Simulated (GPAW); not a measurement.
# In2Au (Fm-3m) in GPAW: reference runs

How does In2Au come out in PBEsol? The cell is run as given and disturbed.

Program: GPAW 26.7.0. These are calculated values, not measurements. Logs are shortened: lines on timing, memory, paths and dates and some standing lists are left out, and cuts for length are marked. The log counts tension as positive stress, the text compression.

## (1) Starting point

Symmetry: Fm-3m, No. 225, cubic system. Conventional cell: a = 6.502 Å, b = 6.502 Å, c = 6.502 Å, α = 90.00°, β = 90.00°, γ = 90.00°. Au (site symmetry m-3m) is surrounded by 8 In at 2.82 Å. Around In (site symmetry -43m) lie 4 Au at 2.82 Å.

## (2) Single point, PBEsol

run.py

```python
from ase import Atoms
from ase.dft.bandgap import bandgap
from ase.io import write
from ase.units import Bohr, GPa
from gpaw import GPAW, PW, setup_paths
from gpaw.elf import elf_from_dft_calculation

setup_paths.insert(0, '.')

atoms = Atoms(['Au', 'In', 'In'],
              cell=[[0.0, 3.251, 3.251],
                    [3.251, 0.0, 3.251],
                    [3.251, 3.251, 0.0]],
              scaled_positions=[[0.0, 0.0, 0.0],
                                [0.75, 0.75, 0.75],
                                [0.25, 0.25, 0.25]],
              pbc=True)

calc = GPAW(mode=PW(600),
            xc='PBEsol',
            kpts={'size': (7, 7, 7), 'gamma': True},
            occupations={'name': 'fermi-dirac', 'width': 0.05},
            nbands=32,
            convergence={'density': 1e-05, 'energy': 1e-05},
            maxiter=150,
            txt='gpaw.txt')
atoms.calc = calc
energy = atoms.get_potential_energy()
forces = atoms.get_forces()
stress = atoms.get_stress()
calc.write('gs.gpw')
write('result.traj', atoms)
print(f'Energy: {energy:.6f} eV')
print('Forces (eV/A):')
print(forces.round(4))
print('Stress (GPa):', (stress / GPa).round(3))
print('Fermi level:', round(calc.get_fermi_level(), 4), 'eV')
print(f'Gap: {bandgap(calc)[0]:.4f} eV, direct: {bandgap(calc, direct=True)[0]:.4f} eV')

# fields on the real-space grid
write('density.cube', atoms, data=calc.get_pseudo_density() * Bohr**3)
write('potential.cube', atoms, data=calc.get_electrostatic_potential())
write('elf.cube', atoms, data=elf_from_dft_calculation(calc).data)
```

Potentials or basis: PAW data sets generated in the run's folder for this functional, pw.

Command:

```
$ gpaw-setup -f PBEsol Au In
$ OMP_NUM_THREADS=1 python run.py
```

gpaw.txt:

```text
__  _  _
 | _ |_)|_||  |
 |__||  | ||/\| - 26.7.0

Input parameters:
  mode=PW(ecut=600.0),
  convergence={'density': 1e-05, 'energy': 1e-05},
  kpts=MonkhorstPack(size=(7, 7, 7), gamma=True),
  maxiter=150,
  nbands=32,
  occupations=Occupations(name='fermi-dirac', width=0.05),
  xc=XC(name='PBEsol')

Diagonalizing LCAO Hamiltonian
Converting LCAO to pw mode

                      In

            In

       Au

Atoms  # Å, Bohr magnetons
|   | symbol |        x |        y |        z |    initial magnetic moments |
|---|--------|----------|----------|----------|-----------------------------|
| 0 |     Au | 0.000000 | 0.000000 | 0.000000 | ( 0.0000,  0.0000,  0.0000) |
| 1 |     In | 4.876500 | 4.876500 | 4.876500 | ( 0.0000,  0.0000,  0.0000) |
| 2 |     In | 1.625500 | 1.625500 | 1.625500 | ( 0.0000,  0.0000,  0.0000) |

Unit cell  # Å
| periodic |        x |        y |        z |  lengths |    angles |
|----------|----------|----------|----------|----------|-----------|
|      yes | 0.000000 | 3.251000 | 3.251000 | 4.597608 | 60.000000 |
|      yes | 3.251000 | 0.000000 | 3.251000 | 4.597608 | 60.000000 |
|      yes | 3.251000 | 3.251000 | 0.000000 | 4.597608 | 60.000000 |

Number of symmetries: 48
Symmetry operations  # r_c * U_cc + t_c -> r_c
|    | kind |            matrix            |
|----|------|------------------------------|
|  0 |  σ   |  1, 0, 0,  1, 0,-1,  1,-1, 0 |
|  1 |  C2  |  1, 0, 0,  1,-1, 0,  1, 0,-1 |
|  2 |  E   |  1, 0, 0,  0, 1, 0,  0, 0, 1 |
|  3 |  σ   |  1, 0, 0,  0, 0, 1,  0, 1, 0 |
|  4 |  C4  |  1, 0,-1,  1, 0, 0,  1,-1, 0 |
|  5 |  S6  |  1, 0,-1,  1,-1, 0,  1, 0, 0 |
|  6 |  σ   |  1, 0,-1,  0, 1,-1,  0, 0,-1 |
|  7 |  C3  |  1, 0,-1,  0, 0,-1,  0, 1,-1 |
|  8 |  S6  |  1,-1, 0,  1, 0, 0,  1, 0,-1 |
|  9 |  C4  |  1,-1, 0,  1, 0,-1,  1, 0, 0 |
| 10 |  C3  |  1,-1, 0,  0,-1, 1,  0,-1, 0 |
| 11 |  σ   |  1,-1, 0,  0,-1, 0,  0,-1, 1 |
| 12 |  σ   |  0, 1, 0,  1, 0, 0,  0, 0, 1 |
| 13 |  C4  |  0, 1, 0,  0, 1,-1, -1, 1, 0 |
| 14 |  C3  |  0, 1, 0,  0, 0, 1,  1, 0, 0 |
| 15 |  S6  |  0, 1, 0, -1, 1, 0,  0, 1,-1 |
| 16 |  C2  |  0, 1,-1,  1, 0,-1,  0, 0,-1 |
| 17 |  σ   |  0, 1,-1,  0, 1, 0, -1, 1, 0 |
| 18 |  S4  |  0, 1,-1,  0, 0,-1,  1, 0,-1 |
| 19 |  C4  |  0, 1,-1, -1, 1, 0,  0, 1, 0 |
| 20 |  C3  |  0, 0, 1,  1, 0, 0,  0, 1, 0 |
| 21 |  σ   |  0, 0, 1,  0, 1, 0,  1, 0, 0 |
| 22 |  S6  |  0, 0, 1,  0,-1, 1, -1, 0, 1 |
| 23 |  C4  |  0, 0, 1, -1, 0, 1,  0,-1, 1 |
| 24 |  S4  |  0, 0,-1,  1, 0,-1,  0, 1,-1 |
| 25 |  C3  |  0, 0,-1,  0, 1,-1,  1, 0,-1 |
| 26 |  C2  |  0, 0,-1,  0,-1, 0, -1, 0, 0 |
| 27 |  S6  |  0, 0,-1, -1, 0, 0,  0,-1, 0 |
| 28 |  S4  |  0,-1, 1,  1,-1, 0,  0,-1, 0 |
| 29 |  C4  |  0,-1, 1,  0, 0, 1, -1, 0, 1 |
| 30 |  C2  |  0,-1, 1,  0,-1, 0,  1,-1, 0 |
| 31 |  σ   |  0,-1, 1, -1, 0, 1,  0, 0, 1 |
| 32 |  C3  |  0,-1, 0,  1,-1, 0,  0,-1, 1 |
| 33 |  S6  |  0,-1, 0,  0, 0,-1, -1, 0, 0 |
| 34 |  S4  |  0,-1, 0,  0,-1, 1,  1,-1, 0 |
| 35 |  C2  |  0,-1, 0, -1, 0, 0,  0, 0,-1 |
| 36 |  C2  | -1, 1, 0,  0, 1, 0,  0, 1,-1 |
| 37 |  S6  | -1, 1, 0,  0, 1,-1,  0, 1, 0 |
| 38 |  S4  | -1, 1, 0, -1, 0, 1, -1, 0, 0 |
| 39 |  C3  | -1, 1, 0, -1, 0, 0, -1, 0, 1 |
| 40 |  S6  | -1, 0, 1,  0, 0, 1,  0,-1, 1 |
| 41 |  C2  | -1, 0, 1,  0,-1, 1,  0, 0, 1 |
| 42 |  C3  | -1, 0, 1, -1, 1, 0, -1, 0, 0 |
| 43 |  S4  | -1, 0, 1, -1, 0, 0, -1, 1, 0 |
| 44 |  C2  | -1, 0, 0,  0, 0,-1,  0,-1, 0 |
| 45 |  i   | -1, 0, 0,  0,-1, 0,  0, 0,-1 |
| 46 |  σ   | -1, 0, 0, -1, 1, 0, -1, 0, 1 |
| 47 |  C2  | -1, 0, 0, -1, 0, 1, -1, 1, 0 |

BZ-sampling:
  Number of BZ points: 343
  Number of IBZ points: 20

  Monkhorst-Pack size: [7, 7, 7]
  Monkhorst-Pack shift: [0, 0, 0]

K-points  # in reciprocal-cell coordinates
|     |                                coordinates |     weight |
|-----|--------------------------------------------|------------|
|   0 | (  0.00000000,   0.00000000,   0.00000000) | 0.00291545 |
|   1 | (  0.14285714,   0.14285714,   0.00000000) | 0.01749271 |
|   2 | (  0.14285714,   0.14285714,   0.14285714) | 0.02332362 |
|   3 | (  0.28571429,   0.14285714,   0.14285714) | 0.03498542 |
|   4 | (  0.28571429,   0.28571429,   0.00000000) | 0.01749271 |
|   5 | (  0.28571429,   0.28571429,   0.14285714) | 0.06997085 |
|   6 | (  0.28571429,   0.28571429,   0.28571429) | 0.02332362 |
|   7 | (  0.42857143,  -0.28571429,  -0.28571429) | 0.03498542 |
|   8 | (  0.42857143,   0.28571429,  -0.42857143) | 0.13994169 |
|   9 | (  0.42857143,   0.28571429,  -0.28571429) | 0.06997085 |
| ... |                                            |            |
|  19 | (  0.42857143,   0.42857143,   0.42857143) | 0.02332362 |

Plane wave coefficients: 2304
Cutoff: 600.0 eV

Spin-components: 1 (collinear spins)
Bands:           32
Projectors:      18
Spin-degeneracy: 2
Datatype:        complex128

Parallelization:
  kpt:    1
  domain: 1
  band:   1

Density:
  Valence electrons: 37.0
  Components: 1
  Grid points: [27 27 27]
  Charge: 0.0  # |e|

Potential:
  Grid points: [27 27 27]

species:
  Au:
    name:    Gold
    Z:       79.0
    valence: 11
    core:    68
    charge:  0.0  # [|e|]
    compensation charges:
      type: gauss
      rc: 0.42  # [Å]
      lmax: 2
    cutoffs:
      filter: 2.33  # [Å]
      core: 2.81  # [Å]
    projectors
    | kind |    occ | energy [eV] | rcut [Å] |
    |------|--------|-------------|----------|
    |   6s |  1.000 |      -5.766 |    1.323 |
    |   6p |  0.000 |      -0.708 |    1.323 |
    |   5d | 10.000 |      -6.915 |    1.323 |
    |    s |        |      21.446 |    1.323 |
    |    p |        |      26.504 |    1.323 |
    |    d |        |      20.296 |    1.323 |

    Using partial waves for Au as LCAO basis

  In:
    name:    Indium
    Z:       49.0
    valence: 13
    core:    36
    charge:  0.0  # [|e|]
    compensation charges:
      type: gauss
      rc: 0.36  # [Å]
      lmax: 2
    cutoffs:
      filter: 2.09  # [Å]
      core: 2.48  # [Å]
    projectors
    | kind |    occ | energy [eV] | rcut [Å] |
    |------|--------|-------------|----------|
    |   5s |  2.000 |      -8.248 |    1.185 |
    |   5p |  1.000 |      -2.521 |    1.244 |
    |   4d | 10.000 |     -18.596 |    1.148 |
    |    s |        |      18.964 |    1.185 |
    |    p |        |      24.691 |    1.244 |
    |    d |        |       8.615 |    1.148 |

    Using partial waves for In as LCAO basis

Reference energy: -836260.874168  # eV

eigensolver:
  PPCG
  Converge bands: occupied
  niter=2

density mixing:
  MSR1-Mixer
  Pratt-step length: 0.05
  Maximum mixing coefficient: 0.75
  Old densities: 10
  SVD Regularization: 0.005
  Good broyden scale: 1.0
  Trust region scale: 1.0
  Backstep threshold: 4.0
  History deletion threshold: 6.0
  Fourier metric: weight=20.0, sigma=0.015

occupation numbers:
  Fermi-Dirac:
    width: 0.0500  # eV

poisson solver:
  ecut: 4800.0  # eV

xc functional:
  name: PBEsol with 2 nearest neighbor stencil

convergence criteria:
- Maximum integral of absolute [dens]ity change: 1e-05 electrons / valence electron
- Maximum [total energy] change in last 3 cyles: 1e-05 eV / valence electron
- Maximum integral of absolute [eigenst]ate change: 4e-08 eV^2 / valence electron
maximum number of iterations: 150

SCF iterations
|iter     | |      energy | eigst |  dens |
|---------|-|-------------|-------|-------|
|iter:   1| |  -11.979222 | -0.05 |       |
|iter:   2| |  -11.711624 | -2.09 | -1.18 |
|iter:   3| |  -11.077073 | -1.85 | -1.23 |
|iter:   4| |  -11.049242 | -3.16 | -1.69 |
|iter:   5| |  -11.042320 | -3.67 | -2.01 |
|iter:   6| |  -11.042273 | -5.13 | -2.79 |
|iter:   7| |  -11.042280c| -5.72 | -3.29 |
|iter:   8| |  -11.042281c| -7.82c| -4.60 |
|iter:   9| |  -11.042281c| -7.68c| -4.76 |
|iter:  10| |  -11.042281c| -8.37c| -5.45c|

Converged in 10 steps
Energy contributions relative to reference atoms: (reference = -836260.874168)

Energy contributions:
  Kinetic:           9.370895
  Coulomb:          -8.891465
  Zero:              0.472334
  External:          0.000000
  Xc:              -11.987302
  Entropy:          -0.013488
  Spinorbit:         0.000000
  ----------------------------
  Free energy:     -11.049025
  Extrapolated:    -11.042281

dipole moment: (-22.720307, -22.720307, -22.720307)  # |e|*Ang

Fermi level: 7.715
Eigenvalues  # (at kpt = [0.000, 0.000, 0.000])
| band index |      eig [eV] | occ [0-2] |
|------------|---------------|-----------|
|          0 |        -7.083 |     2.000 |
|        ... |               |           |
|          8 |        -6.433 |     2.000 |
|          9 |        -6.433 |     2.000 |
|         10 |        -2.354 |     2.000 |
|         11 |         2.019 |     2.000 |
|         12 |         2.019 |     2.000 |
|         13 |         2.019 |     2.000 |
[... 8 lines left out ...]
|         22 |        11.420 |     0.000 |
|         23 |        11.873 |     0.000 |
|        ... |               |           |
|         31 |        25.284 |     0.000 |

No gap
No difference between direct/indirect transitions

Forces  # eV/Ang
|        x |        y |        z |
|----------|----------|----------|
|  0.00000 | -0.00000 | -0.00000 |  # Au   0
| -0.00000 | -0.00000 |  0.00000 |  # In   1
|  0.00000 |  0.00000 |  0.00000 |  # In   2

Stress tensor  # eV/Ang^3
|         x |         y |         z |
|-----------|-----------|-----------|
| -0.006934 |  0.000000 |  0.000000 |
|  0.000000 | -0.006934 | -0.000000 |
|  0.000000 | -0.000000 | -0.006934 |

# Writing to gs.gpw (mode='')
```

It took 23 s on 1 thread of Intel Xeon 6975P-C (Granite Rapids), shared host; peak memory 0.19 GiB.

Results:

```
Free energy            : -11.0490 eV
Pressure               : 1.1 GPa
Band gap on the k mesh : none (metal or under the smearing width)
```

Levels at points of the mesh, in eV from the Fermi level:
```csv
k point,band 16,band 17,band 18,band 19,band 20,band 21
"(0.00, 0.00, 0.00)",-4.84,0.32,3.03,3.03,3.03,3.70
```

Caveat: with these Cu and Au data sets, volumes or pressures lay over 1.5 % or 2 GPa off other programs in two to four cells of ten. Spin-orbit coupling is left out, which matters for the levels of Au.

## (3) Single point, PBEsol (atoms moved at random, drawn with an rms of 0.05 Å)

Edit run.py of step 2 so:

```diff
@@ -3,5 +3,4 @@
 from ase.io import write
-from ase.units import Bohr, GPa
+from ase.units import GPa
 from gpaw import GPAW, PW, setup_paths
-from gpaw.elf import elf_from_dft_calculation
 
@@ -13,5 +12,5 @@
                     [3.251, 3.251, 0.0]],
-              scaled_positions=[[0.0, 0.0, 0.0],
-                                [0.75, 0.75, 0.75],
-                                [0.25, 0.25, 0.25]],
+              scaled_positions=[[0.003891, 0.000907, 0.005231],
+                                [0.745864, 0.766923, 0.742808],
+                                [0.247291, 0.249602, 0.238435]],
               pbc=True)
@@ -38,6 +37 @@
 print(f'Gap: {bandgap(calc)[0]:.4f} eV, direct: {bandgap(calc, direct=True)[0]:.4f} eV')
-
-# fields on the real-space grid
-write('density.cube', atoms, data=calc.get_pseudo_density() * Bohr**3)
-write('potential.cube', atoms, data=calc.get_electrostatic_potential())
-write('elf.cube', atoms, data=elf_from_dft_calculation(calc).data)
```

Potentials or basis: PAW data sets generated in the run's folder for this functional, pw.

Command:

```
$ gpaw-setup -f PBEsol Au In
$ OMP_NUM_THREADS=1 python run.py
```

It took 2.4 min on 1 thread of Intel Xeon 6975P-C (Granite Rapids), shared host; peak memory 0.45 GiB.

It converged, with:

- Free energy: -11.0182 eV
- Pressure: 1.4 GPa
- Largest force: 0.513 eV/Å
- Band gap on the k mesh: none (metal or under the smearing width)

Forces on the atoms (eV/Å):
```
Au  -0.200 -0.467 -0.069
In  -0.117  0.186 -0.148
In   0.317  0.282  0.217
```

Stress tensor (GPa, compression positive):
```
1.53 0.77 0.16
0.77 1.30 0.89
0.16 0.89 1.51
```

Levels at points of the mesh, in eV from the Fermi level:
```csv
k point,band 17,band 18,band 19,band 20,band 21,band 22
"(0.00, 0.00, 0.00)",0.33,2.97,2.99,3.05,3.57,3.76
```

Caveat: with these Cu and Au data sets, volumes or pressures lay over 1.5 % or 2 GPa off other programs in two to four cells of ten.
